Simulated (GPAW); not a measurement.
# CoO (Fm-3m) in GPAW: a series of runs

The runs below take CoO through relaxation of cell and atoms, single point, with PBEsol, LDA.

All numbers are computed with GPAW 26.7.0; they aren't measurements. Logs are shortened: lines on timing, memory, paths and dates and some standing lists are left out, and cuts for length are marked. The log counts tension as positive stress, the text compression.

### 1 Starting point

Symmetry: Fm-3m, No. 225, cubic system. Conventional cell: a = 4.263 Å, b = 4.263 Å, c = 4.263 Å, α = 90.00°, β = 90.00°, γ = 90.00°. Around Co (site symmetry m-3m) lie 6 O at 2.13 Å. Around O (site symmetry m-3m) lie 6 Co at 2.13 Å.

### 2 Relaxation of cell and atoms, PBEsol, collinear spin, ferromagnetic start, target pressure 10 GPa, at which the enthalpy is minimised

Input file run.py:

```python
from ase import Atoms
from ase.filters import FrechetCellFilter
from ase.io import write
from ase.optimize import BFGS
from ase.units import GPa
from gpaw import GPAW, PW, setup_paths

setup_paths.insert(0, '.')

atoms = Atoms(['Co', 'O'],
              cell=[[0.0, 2.1315, 2.1315],
                    [2.1315, 0.0, 2.1315],
                    [2.1315, 2.1315, 0.0]],
              scaled_positions=[[0.0, 0.0, 0.0],
                                [0.5, 0.5, 0.5]],
              pbc=True)
atoms.set_initial_magnetic_moments([2.0, 0.0])

calc = GPAW(mode=PW(800),
            xc='PBEsol',
            kpts={'size': (9, 9, 9), 'gamma': True},
            occupations={'name': 'fermi-dirac', 'width': 0.05},
            nbands=17,
            convergence={'density': 1e-05, 'forces': 0.0001},
            maxiter=150,
            txt='gpaw.txt')
atoms.calc = calc
opt = BFGS(FrechetCellFilter(atoms, scalar_pressure=10 * GPa), trajectory='relax.traj', logfile='-')
done = opt.run(fmax=0.02, steps=60)
calc.write('gs.gpw')
write('result.traj', atoms)
print('Converged:', done)
print('Cell:', atoms.cell.cellpar().round(4))
print('Volume:', round(atoms.get_volume(), 4))
print(atoms.get_scaled_positions().round(5))
```

Potentials or basis: PAW data sets generated in the run's folder for this functional, pw.

Command:

```bash
> gpaw-setup -f PBEsol Co O
> OMP_NUM_THREADS=1 python run.py
```

gpaw.txt:

```text
__  _  _
 | _ |_)|_||  |
 |__||  | ||/\| - 26.7.0

Input parameters:
  mode=PW(ecut=800.0),
  convergence={'density': 1e-05, 'forces': 0.0001},
  kpts=MonkhorstPack(size=(9, 9, 9), gamma=True),
  maxiter=150,
  nbands=17,
  occupations=Occupations(name='fermi-dirac', width=0.05),
  xc=XC(name='PBEsol')

Diagonalizing LCAO Hamiltonian
Converting LCAO to pw mode

              O

       Co

Atoms  # Å, Bohr magnetons
|   | symbol |        x |        y |        z |    initial magnetic moments |
|---|--------|----------|----------|----------|-----------------------------|
| 0 |     Co | 0.000000 | 0.000000 | 0.000000 | ( 0.0000,  0.0000,  2.0000) |
| 1 |      O | 2.131500 | 2.131500 | 2.131500 | ( 0.0000,  0.0000,  0.0000) |

Unit cell  # Å
| periodic |        x |        y |        z |  lengths |    angles |
|----------|----------|----------|----------|----------|-----------|
|      yes | 0.000000 | 2.131500 | 2.131500 | 3.014396 | 60.000000 |
|      yes | 2.131500 | 0.000000 | 2.131500 | 3.014396 | 60.000000 |
|      yes | 2.131500 | 2.131500 | 0.000000 | 3.014396 | 60.000000 |

Number of symmetries: 48
Symmetry operations  # r_c * U_cc + t_c -> r_c
|    | kind |            matrix            |
|----|------|------------------------------|
|  0 |  σ   |  1, 0, 0,  1, 0,-1,  1,-1, 0 |
|  1 |  C2  |  1, 0, 0,  1,-1, 0,  1, 0,-1 |
|  2 |  E   |  1, 0, 0,  0, 1, 0,  0, 0, 1 |
|  3 |  σ   |  1, 0, 0,  0, 0, 1,  0, 1, 0 |
|  4 |  C4  |  1, 0,-1,  1, 0, 0,  1,-1, 0 |
|  5 |  S6  |  1, 0,-1,  1,-1, 0,  1, 0, 0 |
|  6 |  σ   |  1, 0,-1,  0, 1,-1,  0, 0,-1 |
|  7 |  C3  |  1, 0,-1,  0, 0,-1,  0, 1,-1 |
|  8 |  S6  |  1,-1, 0,  1, 0, 0,  1, 0,-1 |
|  9 |  C4  |  1,-1, 0,  1, 0,-1,  1, 0, 0 |
| 10 |  C3  |  1,-1, 0,  0,-1, 1,  0,-1, 0 |
| 11 |  σ   |  1,-1, 0,  0,-1, 0,  0,-1, 1 |
| 12 |  σ   |  0, 1, 0,  1, 0, 0,  0, 0, 1 |
| 13 |  C4  |  0, 1, 0,  0, 1,-1, -1, 1, 0 |
[... 168 lines left out ...]
SCF iterations
|iter     | |      energy | eigst |  dens |force |  magmom |
|---------|-|-------------|-------|-------|------|---------|
|iter:   1| |  -15.608204 | -0.02 |       |      |  +2.0014|
|iter:   2| |  -15.472289 | -2.11 | -0.86 |      |  +2.0368|
|iter:   3| |  -15.254854 | -2.04 | -0.91 |      |  +2.2676|
|iter:   4| |  -15.309746 | -2.52 | -1.27 |      |  +2.4721|
|iter:   5| |  -15.370766 | -2.94 | -1.55 |      |  +2.7626|
|iter:   6| |  -15.357912 | -3.08 | -1.60 |      |  +2.8993|
|iter:   7| |  -15.358142 | -4.07 | -2.06 |      |  +2.9348|
|iter:   8| |  -15.358475c| -5.21 | -2.77 |      |  +2.9511|
|iter:   9| |  -15.358535c| -6.02 | -3.24 |      |  +2.9505|
|iter:  10| |  -15.358559c| -6.72 | -3.62 |      |  +2.9511|
|iter:  11| |  -15.358562c| -7.78c| -4.30 |      |  +2.9512|
|iter:  12| |  -15.358563c| -8.38c| -5.00 |      |  +2.9513|
|iter:  13| |  -15.358562c| -9.25c| -5.58c|      |  +2.9513|
|iter:  14| |  -15.358562c|-10.14c| -6.34c|-23.50c|  +2.9513|

Converged in 14 steps
Energy contributions relative to reference atoms: (reference = -39902.827428)

Energy contributions:
  Kinetic:          23.845302
  Coulomb:         -21.069716
  Zero:              0.109751
  External:          0.000000
  Xc:              -18.227777
  Entropy:          -0.032245
  Spinorbit:         0.000000
  ----------------------------
  Free energy:     -15.374685
  Extrapolated:    -15.358562
[... 20 lines left out ...]
|          5 |         5.348 |     1.000 |         7.541 |     1.000 |
[... 9 lines left out ...]
|         15 |        29.695 |     0.000 |        30.681 |     0.000 |
|         16 |        29.695 |     0.000 |        30.681 |     0.000 |

No gap
No difference between direct/indirect transitions

Stress tensor  # eV/Ang^3
|        x |         y |         z |
|----------|-----------|-----------|
| 0.062876 |  0.000000 |  0.000000 |
| 0.000000 |  0.062876 | -0.000000 |
| 0.000000 | -0.000000 |  0.062876 |

Forces  # eV/Ang
|        x |        y |        z |
|----------|----------|----------|
| -0.00000 | -0.00000 | -0.00000 |  # Co   0
| -0.00000 | -0.00000 | -0.00000 |  # O    1

Interpolating wave functions to new cell

              O

       Co

Atoms  # Å, Bohr magnetons
|   | symbol |         x |         y |         z |    initial magnetic moments |
|---|--------|-----------|-----------|-----------|-----------------------------|
| 0 |     Co | -0.000000 | -0.000000 | -0.000000 | ( 0.0000,  0.0000,  2.5314) |
| 1 |      O |  2.113107 |  2.113107 |  2.113107 | ( 0.0000,  0.0000,  0.2463) |

Unit cell  # Å
| periodic |         x |        y |        z |  lengths |    angles |
|----------|-----------|----------|----------|----------|-----------|
|      yes | -0.000000 | 2.113107 | 2.113107 | 2.988384 | 60.000000 |
|      yes |  2.113107 | 0.000000 | 2.113107 | 2.988384 | 60.000000 |
|      yes |  2.113107 | 2.113107 | 0.000000 | 2.988384 | 60.000000 |

Number of symmetries: 48
Symmetry operations  # r_c * U_cc + t_c -> r_c
|    | kind |            matrix            |
|----|------|------------------------------|
|  0 |  σ   |  1, 0, 0,  1, 0,-1,  1,-1, 0 |
|  1 |  C2  |  1, 0, 0,  1,-1, 0,  1, 0,-1 |
|  2 |  E   |  1, 0, 0,  0, 1, 0,  0, 0, 1 |
|  3 |  σ   |  1, 0, 0,  0, 0, 1,  0, 1, 0 |
|  4 |  C4  |  1, 0,-1,  1, 0, 0,  1,-1, 0 |
|  5 |  S6  |  1, 0,-1,  1,-1, 0,  1, 0, 0 |
|  6 |  σ   |  1, 0,-1,  0, 1,-1,  0, 0,-1 |
|  7 |  C3  |  1, 0,-1,  0, 0,-1,  0, 1,-1 |
|  8 |  S6  |  1,-1, 0,  1, 0, 0,  1, 0,-1 |
|  9 |  C4  |  1,-1, 0,  1, 0,-1,  1, 0, 0 |
| 10 |  C3  |  1,-1, 0,  0,-1, 1,  0,-1, 0 |
| 11 |  σ   |  1,-1, 0,  0,-1, 0,  0,-1, 1 |
| 12 |  σ   |  0, 1, 0,  1, 0, 0,  0, 0, 1 |
| 13 |  C4  |  0, 1, 0,  0, 1,-1, -1, 1, 0 |
[... 249 lines left out ...]
              O

       Co

Atoms  # Å, Bohr magnetons
|   | symbol |         x |        y |         z |    initial magnetic moments |
|---|--------|-----------|----------|-----------|-----------------------------|
| 0 |     Co | -0.000000 | 0.000000 | -0.000000 | ( 0.0000,  0.0000,  2.4772) |
| 1 |      O |  2.048227 | 2.048227 |  2.048227 | ( 0.0000,  0.0000,  0.2333) |

Unit cell  # Å
| periodic |         x |         y |         z |  lengths |    angles |
|----------|-----------|-----------|-----------|----------|-----------|
|      yes | -0.000000 |  2.048227 |  2.048227 | 2.896631 | 60.000000 |
|      yes |  2.048227 | -0.000000 |  2.048227 | 2.896631 | 60.000000 |
|      yes |  2.048227 |  2.048227 | -0.000000 | 2.896631 | 60.000000 |

Number of symmetries: 48
Symmetry operations  # r_c * U_cc + t_c -> r_c
|    | kind |            matrix            |
|----|------|------------------------------|
|  0 |  σ   |  1, 0, 0,  1, 0,-1,  1,-1, 0 |
|  1 |  C2  |  1, 0, 0,  1,-1, 0,  1, 0,-1 |
|  2 |  E   |  1, 0, 0,  0, 1, 0,  0, 0, 1 |
|  3 |  σ   |  1, 0, 0,  0, 0, 1,  0, 1, 0 |
|  4 |  C4  |  1, 0,-1,  1, 0, 0,  1,-1, 0 |
|  5 |  S6  |  1, 0,-1,  1,-1, 0,  1, 0, 0 |
|  6 |  σ   |  1, 0,-1,  0, 1,-1,  0, 0,-1 |
|  7 |  C3  |  1, 0,-1,  0, 0,-1,  0, 1,-1 |
|  8 |  S6  |  1,-1, 0,  1, 0, 0,  1, 0,-1 |
|  9 |  C4  |  1,-1, 0,  1, 0,-1,  1, 0, 0 |
| 10 |  C3  |  1,-1, 0,  0,-1, 1,  0,-1, 0 |
| 11 |  σ   |  1,-1, 0,  0,-1, 0,  0,-1, 1 |
| 12 |  σ   |  0, 1, 0,  1, 0, 0,  0, 0, 1 |
| 13 |  C4  |  0, 1, 0,  0, 1,-1, -1, 1, 0 |
[... 236 lines left out ...]
Stress tensor  # eV/Ang^3
|         x |         y |         z |
|-----------|-----------|-----------|
| -0.080670 | -0.000000 |  0.000000 |
| -0.000000 | -0.080670 |  0.000000 |
|  0.000000 |  0.000000 | -0.080670 |

Forces  # eV/Ang
|        x |        y |       z |
|----------|----------|---------|
|  0.00000 | -0.00000 | 0.00000 |  # Co   0
| -0.00000 |  0.00000 | 0.00000 |  # O    1

Interpolating wave functions to new cell

              O

       Co

Atoms  # Å, Bohr magnetons
|   | symbol |         x |        y |        z |    initial magnetic moments |
|---|--------|-----------|----------|----------|-----------------------------|
| 0 |     Co | -0.000000 | 0.000000 | 0.000000 | ( 0.0000,  0.0000,  2.2787) |
| 1 |      O |  2.057303 | 2.057303 | 2.057303 | ( 0.0000,  0.0000,  0.2016) |

Unit cell  # Å
| periodic |         x |        y |         z |  lengths |    angles |
|----------|-----------|----------|-----------|----------|-----------|
|      yes | -0.000000 | 2.057303 |  2.057303 | 2.909466 | 60.000000 |
|      yes |  2.057303 | 0.000000 |  2.057303 | 2.909466 | 60.000000 |
|      yes |  2.057303 | 2.057303 | -0.000000 | 2.909466 | 60.000000 |

Number of symmetries: 48
Symmetry operations  # r_c * U_cc + t_c -> r_c
|    | kind |            matrix            |
|----|------|------------------------------|
|  0 |  σ   |  1, 0, 0,  1, 0,-1,  1,-1, 0 |
|  1 |  C2  |  1, 0, 0,  1,-1, 0,  1, 0,-1 |
|  2 |  E   |  1, 0, 0,  0, 1, 0,  0, 0, 1 |
|  3 |  σ   |  1, 0, 0,  0, 0, 1,  0, 1, 0 |
|  4 |  C4  |  1, 0,-1,  1, 0, 0,  1,-1, 0 |
|  5 |  S6  |  1, 0,-1,  1,-1, 0,  1, 0, 0 |
|  6 |  σ   |  1, 0,-1,  0, 1,-1,  0, 0,-1 |
|  7 |  C3  |  1, 0,-1,  0, 0,-1,  0, 1,-1 |
|  8 |  S6  |  1,-1, 0,  1, 0, 0,  1, 0,-1 |
|  9 |  C4  |  1,-1, 0,  1, 0,-1,  1, 0, 0 |
| 10 |  C3  |  1,-1, 0,  0,-1, 1,  0,-1, 0 |
| 11 |  σ   |  1,-1, 0,  0,-1, 0,  0,-1, 1 |
| 12 |  σ   |  0, 1, 0,  1, 0, 0,  0, 0, 1 |
| 13 |  C4  |  0, 1, 0,  0, 1,-1, -1, 1, 0 |
[... 241 lines left out ...]
Forces  # eV/Ang
|        x |        y |        z |
|----------|----------|----------|
|  0.00000 | -0.00000 | -0.00000 |  # Co   0
| -0.00000 | -0.00000 |  0.00000 |  # O    1

# Writing to gs.gpw (mode='')
```

Run time: 74 s. Hardware: 1 thread of Arm Neoverse V2, shared host; peak memory 0.24 GiB.

Results:

| Quantity | Value |
| --- | --- |
| Free energy | -15.3839 eV |
| Relaxed volume | 8.71 Å³/atom |
| Relaxed cell | a = 2.909 Å, b = 2.909 Å, c = 2.909 Å, α = 60.00°, β = 60.00°, γ = 60.00° |
| Space group after relaxing (to 0.05 Å) | Fm-3m (No. 225) |
| Energy change on relaxing (the enthalpy is what falls) | -5.2 meV/atom |
| Ionic steps | 4 |
| Pressure after relaxing | 10.0 GPa |
| Band gap on the k mesh | none (metal or under the smearing width) |
| Net moment | 2.68 μB per cell |
| Site moments | Co +2.33; O +0.21 μB |

The path:
| step | energy change (eV) | largest force (eV/Å) | pressure (GPa) | volume (Å³) |
| --- | --- | --- | --- | --- |
| 1 | 0.0000 | 0.0000 | -10.07 | 19.37 |
| 2 | -0.0237 | 0.0000 | -6.12 | 18.87 |
| 3 | 0.0077 | 0.0000 | 12.92 | 17.19 |
| 4 | -0.0104 | 0.0000 | 10.04 | 17.42 |

Final structure:
```yaml
crystal:
  lattice:
    - [0.00000, 2.05730, 2.05730]
    - [2.05730, 0.00000, 2.05730]
    - [2.05730, 2.05730, 0.00000]
  atoms:
    - { symbol: Co, position: [0.00000, 0.00000, 0.00000] }
    - { symbol: O, position: [0.50000, 0.50000, 0.50000] }
```

Caveat: each step starts from the last one's moments, so a moment once lost doesn't come back; the real-space grid changes only in steps as the cell moves; a cell with one magnetic atom can't hold antiferromagnetic order, which such compounds often take; semilocal functionals often make such compounds metallic where correlation or magnetic order opens a gap, which also shifts bond lengths. With open d or f shells a metallic result of PBEsol can be an artefact of self-interaction; +U or a hybrid may open a gap.

### 3 Relaxation of cell and atoms, PBEsol, collinear spin, ferromagnetic start, target pressure 20 GPa, at which the enthalpy is minimised

run.py: that of step 2 with these lines changed.

```diff
@@ -27,3 +27,3 @@
 atoms.calc = calc
-opt = BFGS(FrechetCellFilter(atoms, scalar_pressure=10 * GPa), trajectory='relax.traj', logfile='-')
+opt = BFGS(FrechetCellFilter(atoms, scalar_pressure=20 * GPa), trajectory='relax.traj', logfile='-')
 done = opt.run(fmax=0.02, steps=60)
```

Potentials or basis: PAW data sets generated in the run's folder for this functional, pw.

Command:

```bash
> gpaw-setup -f PBEsol Co O
> OMP_NUM_THREADS=1 python run.py
```

Run time: 76 s. Hardware: 1 thread of Arm Neoverse V2, shared host; peak memory 0.24 GiB.

It converged, with:

```yaml
Free_energy: -15.2906 eV
Relaxed_volume: 8.20 Å³/atom
Relaxed_cell: a = 2.852 Å, b = 2.852 Å, c = 2.852 Å, α = 60.00°, β = 60.00°, γ = 60.00°
Space_group_after_relaxing_to_0.05_Å: Fm-3m (No. 225)
Energy_change_on_relaxing_the_enthalpy_is_what_falls: +42.1 meV/atom
Ionic_steps: 4
Pressure_after_relaxing: 19.8 GPa
Band_gap_on_the_k_mesh: none (metal or under the smearing width)
Net_moment: 2.06 μB per cell
Site_moments: Co +1.84; O +0.12 μB
```

Step by step:
```tsv
step	energy change (eV)	largest force (eV/Å)	pressure (GPa)	volume (Å³)
1	0.0000	0.0000	-10.07	19.37
2	-0.0311	0.0000	-4.08	18.63
3	0.0914	0.0000	20.73	16.35
4	0.0843	0.0000	19.82	16.41
```

Final structure:
```xyz
2
Lattice="0.0000 2.0168 2.0168 2.0168 0.0000 2.0168 2.0168 2.0168 0.0000" Properties=species:S:1:pos:R:3 pbc="T T T"
Co    0.0000    0.0000    0.0000
O     2.0168    2.0168    2.0168
```

Levels at points of the mesh, in eV from the Fermi level:
Spin up:
| k point | band 7 | band 8 | band 9 | band 10 | band 11 | band 12 |
| --- | --- | --- | --- | --- | --- | --- |
| (0.00, 0.00, 0.00) | -3.02 | -2.99 | -2.99 | 1.75 | 17.05 | 19.22 |
Spin down:
```csv
k point,band 2,band 3,band 4,band 5,band 6,band 7,band 8,band 9,band 10,band 11
"(0.00, 0.00, 0.00)",-3.83,-3.83,-3.83,-1.60,-1.60,-1.60,-0.59,-0.59,2.12,17.01
```

Caveat: each step starts from the last one's moments, so a moment once lost doesn't come back; the real-space grid changes only in steps as the cell moves; the volume moved by over 15 % at a fixed basis, so the end points are rough; a cell with one magnetic atom can't hold antiferromagnetic order, which such compounds often take; semilocal functionals often make such compounds metallic where correlation or magnetic order opens a gap, which also shifts bond lengths.

### 4 Relaxation of cell and atoms, PBEsol, collinear spin, ferromagnetic start, target pressure 30 GPa, at which the enthalpy is minimised

run.py: that of step 3 with these lines changed.

```diff
@@ -27,3 +27,3 @@
 atoms.calc = calc
-opt = BFGS(FrechetCellFilter(atoms, scalar_pressure=20 * GPa), trajectory='relax.traj', logfile='-')
+opt = BFGS(FrechetCellFilter(atoms, scalar_pressure=30 * GPa), trajectory='relax.traj', logfile='-')
 done = opt.run(fmax=0.02, steps=60)
```

Command:

```bash
> gpaw-setup -f PBEsol Co O
> OMP_NUM_THREADS=1 python run.py
```

Wall time 88 s (1 thread of Arm Neoverse V2, shared host); peak memory 0.24 GiB.

Results (log left out):

* Free energy: -15.2043 eV
* Relaxed volume: 7.93 Å³/atom
* Relaxed cell: a = 2.820 Å, b = 2.820 Å, c = 2.820 Å, α = 60.00°, β = 60.00°, γ = 60.00°
* Space group after relaxing (to 0.05 Å): Fm-3m (No. 225)
* Energy change on relaxing (the enthalpy is what falls): +84.8 meV/atom
* Ionic steps: 5
* Pressure after relaxing: 30.0 GPa
* Band gap on the k mesh: none (metal or under the smearing width)
* Net moment: 1.93 μB per cell
* Site moments: Co +1.73; O +0.11 μB

Step by step:
```
step  energy change (eV)  largest force (eV/Å)  pressure (GPa)  volume (Å³)
   1              0.0000                0.0000          -10.07        19.37
   2             -0.0355                0.0000           -1.82        18.39
   3              0.2044                0.0000           33.68        15.68
   4              0.1596                0.0000           28.88        15.91
   5              0.1696                0.0000           29.99        15.86
```

Final structure:
```
Co O
1.0
     0.00000    1.99401    1.99401
     1.99401    0.00000    1.99401
     1.99401    1.99401    0.00000
Co O
1 1
Direct
  0.00000 0.00000 0.00000
  0.50000 0.50000 0.50000
```

Levels at points of the mesh, in eV from the Fermi level:
Spin up:
| k point | band 7 | band 8 | band 9 | band 10 | band 11 | band 12 |
| --- | --- | --- | --- | --- | --- | --- |
| (0.00, 0.00, 0.00) | -3.03 | -2.95 | -2.95 | 2.02 | 17.17 | 19.56 |
Spin down:
```
           k point  band 5  band 6  band 7  band 8  band 9  band 10
(0.00, 0.00, 0.00)   -1.71   -1.71   -1.71   -0.69   -0.69     2.37
```

Caveat: each step starts from the last one's moments, so a moment once lost doesn't come back; the real-space grid changes only in steps as the cell moves; the volume moved by over 15 % at a fixed basis, so the end points are rough; a cell with one magnetic atom can't hold antiferromagnetic order, which such compounds often take; semilocal functionals often make such compounds metallic where correlation or magnetic order opens a gap, which also shifts bond lengths. With open d or f shells a metallic result of PBEsol can be an artefact of self-interaction; +U or a hybrid may open a gap.

(Part 1 of 2 ends here.)
